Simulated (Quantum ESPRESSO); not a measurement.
# TiClO (P1) in Quantum ESPRESSO: convergence with wavefunction cutoff

Aim: find how far wavefunction cutoff must go before the results for TiClO settle, at PBE. This setting moves, with any that are tied to it; all else stays.

Everything below comes from runs of Quantum ESPRESSO 7.5. Logs are shortened: lines on timing, memory, paths and dates and some standing lists are left out, and cuts for length are marked.

## 1. The cell of the first run

The typed cell holds 6 atoms: a = 3.380 Å, b = 3.790 Å, c = 8.030 Å, α = 90.00°, β = 90.00°, γ = 90.00°.

The cell isn't the ideal one: atoms moved at random, drawn with an rms of 0.02 Å.

## 2. With wavefunction cutoff 14 Ry

File pw.in:

```
&CONTROL
  calculation = 'scf'
  prefix = 'pwscf'
  outdir = './tmp'
  pseudo_dir = './pseudo'
  tprnfor = .true.
  tstress = .true.
  disk_io = 'nowf'
/
&SYSTEM
  ibrav = 0
  nat = 6
  ntyp = 3
  ecutwfc = 14
  ecutrho = 216
  nbnd = 34
  occupations = 'smearing'
  smearing = 'mv'
  degauss = 0.00367493
/
&ELECTRONS
  conv_thr = 1.2d-09
  electron_maxstep = 120
  mixing_beta = 0.5
/
ATOMIC_SPECIES
Ti    47.8670 Ti.GGA_PBE-JTH.UPF
Cl    35.4500 Cl.GGA_PBE-JTH.UPF
O     15.9990 O.GGA_PBE-JTH.UPF
CELL_PARAMETERS angstrom
   3.3800000000    0.0000000000    0.0000000000
   0.0000000000    3.7900000000    0.0000000000
   0.0000000000    0.0000000000    8.0300000000
ATOMIC_POSITIONS crystal
Ti     0.4999540000   -0.0027900000    0.8768400000
Ti    -0.0029090000    0.5018610000    0.1241630000
Cl    -0.0013480000   -0.0007370000    0.6804390000
Cl     0.4994560000    0.4937590000    0.3218510000
O      0.0031180000   -0.0044740000    0.0656250000
O      0.5046720000    0.5008340000    0.9334870000
K_POINTS automatic
6 5 3 0 0 0
```

Potentials or basis: JTH 2.0 PBE.

On the command line:

```sh
$ OMP_NUM_THREADS=1 pw.x -in pw.in > pw.out
```

pw.out:

```text
This program is part of the open-source Quantum ESPRESSO suite
     for quantum simulation of materials; please cite
         "P. Giannozzi et al., J. Phys.:Condens. Matter 21 395502 (2009);
         "P. Giannozzi et al., J. Phys.:Condens. Matter 29 465901 (2017);
         "P. Giannozzi et al., J. Chem. Phys. 152 154105 (2020);
     in publications or presentations arising from this work. More details at

     file Ti.GGA_PBE-JTH.UPF: wavefunction(s)  4S 3P 0P 3D 0D renormalized
     file Cl.GGA_PBE-JTH.UPF: wavefunction(s)  3S 0S 3P 0P renormalized
     file O.GGA_PBE-JTH.UPF: wavefunction(s)  0S 2P 0P renormalized

     G-vector sticks info
     --------------------
     sticks:   dense  smooth     PW     G-vecs:    dense   smooth      PW
     Sum         781     207     69                37231     4943     989

     Using Slab Decomposition

     bravais-lattice index     =            0
     lattice parameter (alat)  =       6.3873  a.u.
     unit-cell volume          =     694.1735 (a.u.)^3
     number of atoms/cell      =            6
     number of atomic types    =            3
     number of electrons       =        50.00
     number of Kohn-Sham states=           34
     kinetic-energy cutoff     =      14.0000  Ry
     charge density cutoff     =     216.0000  Ry
     scf convergence threshold =      1.2E-09
     mixing beta               =       0.5000
     number of iterations used =            8  plain     mixing
     Exchange-correlation= SLA PW PBX PBC
                           (   1   4   3   4   0   0   0)

     celldm(1)=   6.387274  celldm(2)=   0.000000  celldm(3)=   0.000000
     celldm(4)=   0.000000  celldm(5)=   0.000000  celldm(6)=   0.000000

     crystal axes: (cart. coord. in units of alat)
               a(1) = (   1.000000   0.000000   0.000000 )
               a(2) = (   0.000000   1.121302   0.000000 )
               a(3) = (   0.000000   0.000000   2.375740 )

     reciprocal axes: (cart. coord. in units 2 pi/alat)
               b(1) = (  1.000000  0.000000  0.000000 )
               b(2) = (  0.000000  0.891821  0.000000 )
               b(3) = (  0.000000  0.000000  0.420922 )

     PseudoPot. # 1 for Ti read from file:
     Ti.GGA_PBE-JTH.UPF
     Pseudo is Projector augmented-wave + core cor, Zval = 12.0
     Generated using ATOMPAW code
     Shape of augmentation charge: BESSEL
     Using radial grid of 1024 points,  6 beta functions with:
                l(1) =   0
                l(2) =   0
                l(3) =   1
                l(4) =   1
                l(5) =   2
                l(6) =   2
     Q(r) pseudized with 0 coefficients

     PseudoPot. # 2 for Cl read from file:
     Cl.GGA_PBE-JTH.UPF
     Pseudo is Projector augmented-wave + core cor, Zval =  7.0
     Generated using ATOMPAW code
     Shape of augmentation charge: SINC**2
     Using radial grid of 1004 points,  4 beta functions with:
                l(1) =   0
                l(2) =   0
                l(3) =   1
                l(4) =   1
     Q(r) pseudized with 0 coefficients

     PseudoPot. # 3 for O  read from file:
     O.GGA_PBE-JTH.UPF
     Pseudo is Projector augmented-wave + core cor, Zval =  6.0
     Generated using ATOMPAW code
     Shape of augmentation charge: SINC**2
     Using radial grid of  943 points,  4 beta functions with:
                l(1) =   0
                l(2) =   0
                l(3) =   1
                l(4) =   1
     Q(r) pseudized with 0 coefficients

     atomic species   valence    mass     pseudopotential
     Ti               12.00    47.86700     Ti( 1.00)
     Cl                7.00    35.45000     Cl( 1.00)
     O                 6.00    15.99900     O ( 1.00)

     No symmetry found

   Cartesian axes

     site n.     atom                  positions (alat units)
         1        Ti     tau(   1) = (   0.4999540  -0.0031284   2.0831436  )
         2        Ti     tau(   2) = (  -0.0029090   0.5627376   0.2949790  )
         3        Cl     tau(   3) = (  -0.0013480  -0.0008264   1.6165459  )
         4        Cl     tau(   4) = (   0.4994560   0.5536528   0.7646342  )
         5        O      tau(   5) = (   0.0031180  -0.0050167   0.1559079  )
         6        O      tau(   6) = (   0.5046720   0.5615861   2.2177221  )

     number of k points=    46  Marzari-Vanderbilt smearing, width (Ry)=  0.0037
                       cart. coord. in units 2pi/alat
        k(    1) = (   0.0000000   0.0000000   0.0000000), wk =   0.0222222
        k(    2) = (   0.0000000   0.0000000   0.1403072), wk =   0.0444444
        k(    3) = (   0.0000000   0.1783641   0.0000000), wk =   0.0444444
        k(    4) = (   0.0000000   0.1783641   0.1403072), wk =   0.0444444
        k(    5) = (   0.0000000   0.3567282   0.0000000), wk =   0.0444444
        k(    6) = (   0.0000000   0.3567282   0.1403072), wk =   0.0444444
[... 38 lines left out ...]
        k(   45) = (   0.5000000  -0.1783641   0.1403072), wk =   0.0444444
        k(   46) = (   0.5000000  -0.3567282   0.1403072), wk =   0.0444444

     Dense  grid:    37231 G-vectors     FFT dimensions: (  30,  36,  72)

     Smooth grid:     4943 G-vectors     FFT dimensions: (  15,  18,  40)

     Check: negative core charge=   -0.000046

     Initial potential from superposition of free atoms

     starting charge      49.9922, renormalised to      50.0000

     negative rho (up, down):  1.687E-01 0.000E+00
     Starting wfcs are   68 randomized atomic wfcs

     Self-consistent Calculation

     iteration #  1     ecut=    14.00 Ry     beta= 0.50
     Davidson diagonalization with overlap
     ethr =  1.00E-02,  avg # of iterations =  2.8

     negative rho (up, down):  1.728E-01 0.000E+00

     total energy              =    -606.86101568 Ry
     estimated scf accuracy    <       1.35851650 Ry

     iteration #  2     ecut=    14.00 Ry     beta= 0.50
     Davidson diagonalization with overlap
     ethr =  2.72E-03,  avg # of iterations =  3.2
[... 114 lines left out ...]
     iteration # 15     ecut=    14.00 Ry     beta= 0.50
     Davidson diagonalization with overlap
     ethr =  2.64E-12,  avg # of iterations =  2.6

     negative rho (up, down):  1.704E-01 0.000E+00

     End of self-consistent calculation

          k = 0.0000 0.0000 0.0000 (   621 PWs)   bands (ev):

   -50.9849 -50.9555 -27.1574 -27.1372 -26.8974 -26.8849 -26.8615 -26.8043
   -15.1602 -14.6551  -8.8429  -8.7148   1.2051   1.6623   1.8423   2.2789
     3.0775   3.3430   3.5640   3.9096   4.0517   4.3710   4.3962   4.9577
     8.2103   8.3404   8.7440   9.2828  10.2874  10.5820  10.5999  10.6592
    10.8014  10.9741

          k = 0.0000 0.0000 0.1403 (   618 PWs)   bands (ev):
[... 353 lines left out ...]
   -50.9618 -50.9585 -27.2440 -27.2398 -26.9562 -26.9406 -26.8047 -26.8005
   -14.3733 -14.3457  -8.4000  -8.3793   0.5201   0.5313   1.9743   2.0029
     2.2288   2.2342   3.0763   3.0868   3.3542   3.3598   4.1011   4.1204
     9.1837   9.2118   9.4033   9.4324  10.0166  10.0364  10.8616  10.8891
    12.3972  12.4779

     the Fermi energy is     8.8279 ev

!    total energy              =    -607.27721455 Ry
     total all-electron energy =      -607.277215 Ry
     estimated scf accuracy    <          2.9E-10 Ry
     smearing contrib. (-TS)   =      -0.00011966 Ry
     internal energy E=F+TS    =    -607.27709489 Ry

     The total energy is F=E-TS. E is the sum of the following terms:
     one-electron contribution =    -289.29519120 Ry
     hartree contribution      =     160.94621263 Ry
     xc contribution           =     -60.12326653 Ry
     ewald contribution        =    -168.30796565 Ry
     one-center paw contrib.   =    -250.49688414 Ry

     convergence has been achieved in  15 iterations

     negative rho (up, down):  1.704E-01 0.000E+00

     Forces acting on atoms (cartesian axes, Ry/au):

     atom    1 type  1   force =    -0.00325013    0.01524071    0.09532866
     atom    2 type  1   force =    -0.00426339   -0.02620562   -0.09009256
     atom    3 type  2   force =     0.00237778    0.00008149   -0.03914546
     atom    4 type  2   force =    -0.00033171    0.00006673    0.03355597
     atom    5 type  3   force =     0.00245332    0.02715224   -0.04289241
     atom    6 type  3   force =     0.00301414   -0.01633555    0.04324579

     Total force =     0.159829     Total SCF correction =     0.000047

     Computing stress (Cartesian axis) and pressure

     negative rho (up, down):  1.704E-01 0.000E+00
          total   stress  (Ry/bohr**3)                   (kbar)     P=    -1501.62
  -0.01076692   0.00000037  -0.00001119        -1583.87        0.05       -1.65
   0.00000037  -0.00947539  -0.00001826            0.05    -1393.88       -2.69
  -0.00001119  -0.00001826  -0.01038111           -1.65       -2.69    -1527.11

=------------------------------------------------------------------------------=
   JOB DONE.
=------------------------------------------------------------------------------=
```

Run time: 36 s. Hardware: 1 thread of Arm Neoverse V1, shared host; peak memory 0.18 GiB.

Results:

| Quantity | Value |
| --- | --- |
| Free energy | -8262.4274 eV |
| Largest force | 2.484 eV/Å |
| Band gap on the k mesh | none (metal or under the smearing width) |

## 3. With wavefunction cutoff 18 Ry

pw.in: that of step 2 with these lines changed.

```diff
@@ -13,3 +13,3 @@
   ntyp = 3
-  ecutwfc = 14
+  ecutwfc = 18
   ecutrho = 216
```

Potentials or basis: JTH 2.0 PBE.

On the command line:

```sh
$ OMP_NUM_THREADS=1 pw.x -in pw.in > pw.out
```

It took 45 s on 1 thread of Arm Neoverse V1, shared host; peak memory 0.19 GiB.

Results:

```yaml
Free_energy: -8287.5265 eV
Largest_force: 1.707 eV/Å
Band_gap_on_the_k_mesh: none (metal or under the smearing width)
```

## 4. With wavefunction cutoff 22 Ry

pw.in: that of step 3 with these lines changed.

```diff
@@ -13,3 +13,3 @@
   ntyp = 3
-  ecutwfc = 18
+  ecutwfc = 22
   ecutrho = 216
```

On the command line:

```sh
$ OMP_NUM_THREADS=1 pw.x -in pw.in > pw.out
```

Run time: 60 s. Hardware: 1 thread of Arm Neoverse V1, shared host; peak memory 0.2 GiB.

Results:

* Free energy: -8296.1987 eV
* Largest force: 1.890 eV/Å
* Band gap on the k mesh: none (metal or under the smearing width)

## 5. With wavefunction cutoff 25 Ry

pw.in: that of step 4 with these lines changed.

```diff
@@ -13,3 +13,3 @@
   ntyp = 3
-  ecutwfc = 22
+  ecutwfc = 25
   ecutrho = 216
```

On the command line:

```sh
$ OMP_NUM_THREADS=1 pw.x -in pw.in > pw.out
```

It took 80 s on 1 thread of Arm Neoverse V1, shared host; peak memory 0.2 GiB.

What came out:

| Quantity | Value |
| --- | --- |
| Free energy | -8298.7984 eV |
| Largest force | 1.844 eV/Å |
| Band gap on the k mesh | none (metal or under the smearing width) |

## 6. With wavefunction cutoff 29 Ry

pw.in: that of step 5 with these lines changed.

```diff
@@ -13,4 +13,4 @@
   ntyp = 3
-  ecutwfc = 25
-  ecutrho = 216
+  ecutwfc = 29
+  ecutrho = 232
   nbnd = 34
```

Potentials or basis: JTH 2.0 PBE.

On the command line:

```sh
$ OMP_NUM_THREADS=1 pw.x -in pw.in > pw.out
```

Wall time 94 s (1 thread of Arm Neoverse V1, shared host); peak memory 0.23 GiB.

It converged, with:

```
Free energy            : -8300.1989 eV
Largest force          : 1.832 eV/Å
Band gap on the k mesh : none (metal or under the smearing width)
```

## 7. With wavefunction cutoff 32 Ry

pw.in: that of step 6 with these lines changed.

```diff
@@ -13,4 +13,4 @@
   ntyp = 3
-  ecutwfc = 29
-  ecutrho = 232
+  ecutwfc = 32
+  ecutrho = 256
   nbnd = 34
```

On the command line:

```sh
$ OMP_NUM_THREADS=1 pw.x -in pw.in > pw.out
```

It took 1.7 min on 1 thread of Arm Neoverse V1, shared host; peak memory 0.27 GiB.

The run converged. Its results:

| Item | Value |
| --- | --- |
| Free energy | -8300.5674 eV |
| Largest force | 1.821 eV/Å |
| Band gap on the k mesh | none (metal or under the smearing width) |

## 8. With wavefunction cutoff 36 Ry

pw.in: that of step 7 with these lines changed.

```diff
@@ -13,4 +13,4 @@
   ntyp = 3
-  ecutwfc = 32
-  ecutrho = 256
+  ecutwfc = 36
+  ecutrho = 288
   nbnd = 34
```

On the command line:

```sh
$ OMP_NUM_THREADS=1 pw.x -in pw.in > pw.out
```

It took 2 min on 1 thread of Arm Neoverse V1, shared host; peak memory 0.31 GiB.

Results (log left out):

* Free energy: -8300.7464 eV
* Largest force: 1.812 eV/Å
* Band gap on the k mesh: none (metal or under the smearing width)

## 9. With wavefunction cutoff 43 Ry

pw.in: that of step 8 with these lines changed.

```diff
@@ -13,4 +13,4 @@
   ntyp = 3
-  ecutwfc = 36
-  ecutrho = 288
+  ecutwfc = 43
+  ecutrho = 344
   nbnd = 34
```

Potentials or basis: JTH 2.0 PBE.

On the command line:

```sh
$ OMP_NUM_THREADS=1 pw.x -in pw.in > pw.out
```

Run time: 2.6 min. Hardware: 1 thread of Arm Neoverse V1, shared host; peak memory 0.37 GiB.

The run converged. Its results:

| Item | Value |
| --- | --- |
| Free energy | -8300.7823 eV |
| Largest force | 1.801 eV/Å |
| Band gap on the k mesh | none (metal or under the smearing width) |

## 10. With wavefunction cutoff 54 Ry

pw.in: that of step 9 with these lines changed.

```diff
@@ -13,4 +13,4 @@
   ntyp = 3
-  ecutwfc = 43
-  ecutrho = 344
+  ecutwfc = 54
+  ecutrho = 432
   nbnd = 34
```

On the command line:

```sh
$ OMP_NUM_THREADS=1 pw.x -in pw.in > pw.out
```

Run time: 3.6 min. Hardware: 1 thread of Arm Neoverse V1, shared host; peak memory 0.51 GiB.

It converged, with:

* Free energy: -8300.8093 eV
* Pressure: 2.0 GPa
* Largest force: 1.808 eV/Å
* Band gap on the k mesh: none (metal or under the smearing width)

## 11. The series at a glance

```
wavefunction cutoff  energy less the tightest run, at zero smearing (meV/atom)  largest force (eV/Å)  SCF cycles  CPU time (s)  peak memory (GiB)
              14 Ry                                                    6396.98                 2.484          15            36               0.18
              18 Ry                                                    2213.80                 1.707          14            45               0.19
              22 Ry                                                     768.44                 1.890          17            60                0.2
              25 Ry                                                     335.15                 1.844          17            80                0.2
              29 Ry                                                     101.73                 1.832          17            94               0.23
              32 Ry                                                      40.32                 1.821          17           100               0.27
              36 Ry                                                      10.48                 1.812          17           120               0.31
              43 Ry                                                       4.50                 1.801          17           150               0.37
              54 Ry                                                       0.00                 1.808          17           220               0.51
```

Not settled before the last step: the energy (to 1 meV/atom), the largest force (to 0.005 eV/Å). The tightest run that finished is the yardstick and may itself not be fully converged.

Caveats: the cell's inner coordinates are idealised or old, which leaves forces on the atoms; semilocal functionals often make such compounds metallic where correlation or magnetic order opens a gap, which also shifts bond lengths.
